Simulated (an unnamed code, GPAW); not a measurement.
## A script for LiH (PBE in single-zeta orbitals)

These are simulated results from GPAW 26.7.0, not measurements. The cell began as a measured structure and was relaxed with r2SCAN+rVV10 in plane waves (unnamed code). All runs are without spin polarisation.

It is cubic, Fm-3m (No. 225); a = 3.997 Å in the conventional setting, 7.98 Å³ an atom. Around Li lie 6 H at 2.00 Å; around H lie 6 Li at 2.00 Å.

The basis is minimal: single zeta, one radial function for each shell that the log's basis lists. It describes the filled bands fairly and the empty ones poorly.

Input script:

```python
import json
from ase import Atoms
from gpaw import GPAW, PW, FermiDirac

atoms = Atoms(['Li', 'H'],
              cell=[[-0.0, 1.998473, 1.998473], [1.998473, -0.0, 1.998473], [1.998473, 1.998473, -0.0]],
              scaled_positions=[[-0.0, 0.0, 0.0], [0.5, 0.5, 0.5]],
              pbc=True)
calc = GPAW(mode='lcao', basis='sz(dzp)', h=0.2, xc='PBE', kpts={'size': (8, 8, 8), 'gamma': True},
            occupations=FermiDirac(0.02), maxiter=100, legacy_gpaw=True, txt='gpaw.txt')
atoms.calc = calc
res = {'energy': atoms.get_potential_energy(force_consistent=True)}
res['electrons'] = calc.get_number_of_electrons()
res['k'] = calc.get_ibz_k_points().tolist()
res['levels'] = [calc.get_eigenvalues(kpt=i).tolist() for i in range(len(res['k']))]
points = [[0.0, 0.0, 0.0], [0.5, 0.0, 0.5], [0.625, 0.25, 0.625], [0.375, 0.375, 0.75], [0.5, 0.5, 0.5], [0.5, 0.25, 0.75], [0.0, 0.5, 0.5]]
bands = calc.fixed_density(kpts=points, symmetry='off', txt='bands.txt')
res['points'] = [bands.get_eigenvalues(kpt=i).tolist() for i in range(len(points))]
json.dump(res, open('results.json', 'w'))
print('free energy (eV):', round(res['energy'], 5))
```

Command: `python run.py`.

The log gpaw.txt, trimmed of paths, versions and times, then the last line on the terminal. An iter line gives the energy in eV and the logarithms of the changes of orbitals (plane waves alone) and density (c: converged):

```
___ ___ ___ _ _ _
 |   |   |_  | | | |

 | | | | | . | | | |

 |__ |  _|___|_____|  26.7.0
 |___|_|

Input parameters:
  basis: sz(dzp)
  h: 0.2
  kpts: {gamma: True,
         size: (8, 8, 8)}
  maxiter: 100
  mode: lcao
  occupations: {fixmagmom: False,
                name: fermi-dirac,
                width: 0.02}
  xc: PBE

System changes: positions, numbers, cell, pbc, initial_charges, initial_magmoms

Initialize ...

species:
  Li:
    name:    Lithium
    Z:       3.0
    valence: 1
    core:    2
    charge:  0.0  # [|e|]
    compensation charges:
      type: gauss
      rc: 0.33  # [Å]
      lmax: 2
    cutoffs:
      filter: 1.91  # [Å]
      core: 2.55  # [Å]
    projectors
    | kind |    occ | energy [eV] | rcut [Å] |

    |------|--------|-------------|----------|

    |   2s |  1.000 |      -2.874 |    1.058 |

    |   2p |  0.000 |      -1.090 |    1.058 |

    |    s |        |      24.337 |    1.058 |

    LCAO basis set for Li:
      Name: sz(dzp)
      Number of radial functions: 1
      Number of spherical harmonics: 1
        l=0, rc=10.8906 Bohr: 2s-sz confined orbital
      Number of RI-basis functions 0

  H:
    name:    Hydrogen
    Z:       1.0
    valence: 1
    core:    0
    charge:  0.0  # [|e|]
    compensation charges:
      type: gauss
      rc: 0.15  # [Å]
      lmax: 2
    cutoffs:
      filter: 0.85  # [Å]
      core: 0.53  # [Å]
    projectors
    | kind |    occ | energy [eV] | rcut [Å] |

    |------|--------|-------------|----------|

    |   1s |  1.000 |      -6.494 |    0.476 |

    |    s |        |      20.717 |    0.476 |

    |    p |        |       0.000 |    0.476 |

    LCAO basis set for H:
      Name: sz(dzp)
      Number of radial functions: 1
      Number of spherical harmonics: 1
        l=0, rc=6.4219 Bohr: 1s-sz confined orbital
      Number of RI-basis functions 0

Reference energy: -215.277982  # eV

Spin-paired calculation

Convergence criteria:
 Maximum [total energy] change in last 3 cyles: 0.0005 eV / valence electron
 Maximum integral of absolute [dens]ity change: 0.0001 electrons / valence electron
 Maximum integral of absolute [eigenst]ate change: 4e-08 eV^2 / valence electron
 Maximum number of scf [iter]ations: 100
 (Square brackets indicate name in SCF output, whereas a 'c' in
 the SCF output indicates the quantity has converged.)

Symmetries present (total): 48

  ( 1  0  0)  ( 1  0  0)  ( 1  0  0)  ( 1  0  0)  ( 1  0 -1)  ( 1  0 -1)
  ( 1  0 -1)  ( 1 -1  0)  ( 0  1  0)  ( 0  0  1)  ( 1  0  0)  ( 1 -1  0)
  ( 1 -1  0)  ( 1  0 -1)  ( 0  0  1)  ( 0  1  0)  ( 1 -1  0)  ( 1  0  0)

  ( 1  0 -1)  ( 1  0 -1)  ( 1 -1  0)  ( 1 -1  0)  ( 1 -1  0)  ( 1 -1  0)
  ( 0  1 -1)  ( 0  0 -1)  ( 1  0  0)  ( 1  0 -1)  ( 0 -1  1)  ( 0 -1  0)
  ( 0  0 -1)  ( 0  1 -1)  ( 1  0 -1)  ( 1  0  0)  ( 0 -1  0)  ( 0 -1  1)

  ( 0  1  0)  ( 0  1  0)  ( 0  1  0)  ( 0  1  0)  ( 0  1 -1)  ( 0  1 -1)
  ( 1  0  0)  ( 0  1 -1)  ( 0  0  1)  (-1  1  0)  ( 1  0 -1)  ( 0  1  0)
  ( 0  0  1)  (-1  1  0)  ( 1  0  0)  ( 0  1 -1)  ( 0  0 -1)  (-1  1  0)

  ( 0  1 -1)  ( 0  1 -1)  ( 0  0  1)  ( 0  0  1)  ( 0  0  1)  ( 0  0  1)
  ( 0  0 -1)  (-1  1  0)  ( 1  0  0)  ( 0  1  0)  ( 0 -1  1)  (-1  0  1)
  ( 1  0 -1)  ( 0  1  0)  ( 0  1  0)  ( 1  0  0)  (-1  0  1)  ( 0 -1  1)

  ( 0  0 -1)  ( 0  0 -1)  ( 0  0 -1)  ( 0  0 -1)  ( 0 -1  1)  ( 0 -1  1)
  ( 1  0 -1)  ( 0  1 -1)  ( 0 -1  0)  (-1  0  0)  ( 1 -1  0)  ( 0  0  1)
  ( 0  1 -1)  ( 1  0 -1)  (-1  0  0)  ( 0 -1  0)  ( 0 -1  0)  (-1  0  1)

  ( 0 -1  1)  ( 0 -1  1)  ( 0 -1  0)  ( 0 -1  0)  ( 0 -1  0)  ( 0 -1  0)
  ( 0 -1  0)  (-1  0  1)  ( 1 -1  0)  ( 0  0 -1)  ( 0 -1  1)  (-1  0  0)
  ( 1 -1  0)  ( 0  0  1)  ( 0 -1  1)  (-1  0  0)  ( 1 -1  0)  ( 0  0 -1)

  (-1  1  0)  (-1  1  0)  (-1  1  0)  (-1  1  0)  (-1  0  1)  (-1  0  1)
  ( 0  1  0)  ( 0  1 -1)  (-1  0  1)  (-1  0  0)  ( 0  0  1)  ( 0 -1  1)
  ( 0  1 -1)  ( 0  1  0)  (-1  0  0)  (-1  0  1)  ( 0 -1  1)  ( 0  0  1)

  (-1  0  1)  (-1  0  1)  (-1  0  0)  (-1  0  0)  (-1  0  0)  (-1  0  0)
  (-1  1  0)  (-1  0  0)  ( 0  0 -1)  ( 0 -1  0)  (-1  1  0)  (-1  0  1)
  (-1  0  0)  (-1  1  0)  ( 0 -1  0)  ( 0  0 -1)  (-1  0  1)  (-1  1  0)

512 k-points: 8 x 8 x 8 Monkhorst-Pack grid + [1/16,1/16,1/16]
29 k-points in the irreducible part of the Brillouin zone
       k-points in crystal coordinates                weights
   0:     0.00000000    0.00000000    0.00000000          1/512
   1:     0.12500000    0.12500000    0.00000000          6/512
   2:     0.12500000    0.12500000    0.12500000          8/512
   3:     0.25000000    0.12500000    0.12500000         12/512
   4:     0.25000000    0.25000000    0.00000000          6/512
   5:     0.25000000    0.25000000    0.12500000         24/512
   6:     0.25000000    0.25000000    0.25000000          8/512
   7:     0.37500000    0.25000000   -0.37500000         24/512
   8:     0.37500000    0.25000000    0.12500000         24/512
   9:     0.37500000    0.25000000    0.25000000         24/512
          ...
  28:     0.50000000    0.50000000    0.50000000          4/512

Wave functions: LCAO
  Diagonalizer: Serial LAPACK
  Atomic Correction: dense with blas
  Data-type: complex

Occupation numbers: Fermi-Dirac:
  width: 0.0200  # eV

Eigensolver
   LCAO using direct dense diagonalizer

Densities:
  Coarse grid: 12*12*12 grid
  Fine grid: 24*24*24 grid
  Total Charge: 0.000000

Density mixing:
  Method: separate
  Backend: msr1
  Linear mixing parameter: 0.05
  old densities: 10
  Width of damping distribution: 1.1
  Damping of long wavelength oscillations: 20

Hamiltonian:
  XC and Coulomb potentials evaluated on a 24*24*24 grid
  Using the PBE Exchange-Correlation functional
  Interpolation: tri-quintic (5. degree polynomial)
  Poisson solver: FastPoissonSolver using
    Stencil: 12*3+1=37 point O(h^6) finite-difference Laplacian
    FFT axes: [np.int64(0), np.int64(1), np.int64(2)]
    FST axes: []

XC parameters: PBE with 2 nearest neighbor stencil

Total number of cores used: 1

Number of atoms: 2
Number of atomic orbitals: 2
Number of bands in calculation: 2
Number of valence electrons: 2
Bands to converge: occupied
Positions:
   0 Li     0.000000    0.000000    0.000000    ( 0.0000,  0.0000,  0.0000)
   1 H      1.998473    1.998473    1.998473    ( 0.0000,  0.0000,  0.0000)

Unit cell:
           periodic     x           y           z      points  spacing
  1. axis:    yes   -0.000000    1.998473    1.998473    12     0.1923
  2. axis:    yes    1.998473   -0.000000    1.998473    12     0.1923
  3. axis:    yes    1.998473    1.998473   -0.000000    12     0.1923

  Lengths:   2.826268   2.826268   2.826268
  Angles:   60.000000  60.000000  60.000000

Effective grid spacing dv^(1/3) = 0.2098

iter:   1    -5.737414        c
iter:   2    -5.694023        c -0.45
iter:   3    -5.361550        c -0.48
iter:   4    -5.360339        c -1.69
iter:   5    -5.360142        c -2.31
iter:   6    -5.360142c       c -3.69
iter:   7    -5.360142c       c -4.96c

Converged after 7 iterations.

Energy contributions relative to reference atoms: (reference = -215.277982)

Kinetic:         +9.980607
Potential:       -8.439116
External:        +0.000000
XC:              -6.854958
Entropy (-ST):   -0.000000
Local:           -0.046674
SIC:             +0.000000
--------------------------
Free energy:     -5.360142
Extrapolated:    -5.360142

Showing only first 2 kpts
 Kpt  Band  Eigenvalues  Occupancy
  0     0     -5.02969    2.00000
  0     1     17.47696    0.00000

  1     0     -4.63704    2.00000
  1     1     16.32065    0.00000

Fermi level: 1.79014

Gap: 4.644 eV
Transition (v -> c):
  (s=0, k=24, n=0, [0.50, 0.50, 0.00]) -> (s=0, k=28, n=1, [0.50, 0.50, 0.50])
Direct/indirect transitions are different
Direct gap: 6.900 eV
Transition at: (s=0, k=28, n=0, [0.50, 0.50, 0.50])

free energy (eV): -5.36014
```

The gap in the log is over the mesh alone; results.json adds the listed points. PBE in single-zeta orbitals gives a gap of 4.64 eV. On the same cell, plane-wave PBE (unnamed code, 10×10×10 k points and the special points) gives a gap of 2.98 eV and r2SCAN a gap of 3.63 eV; on shared hosts these took about 0.38 and 0.82 core-seconds on the 2-atom cell. Semilocal gaps usually lie below measured ones.
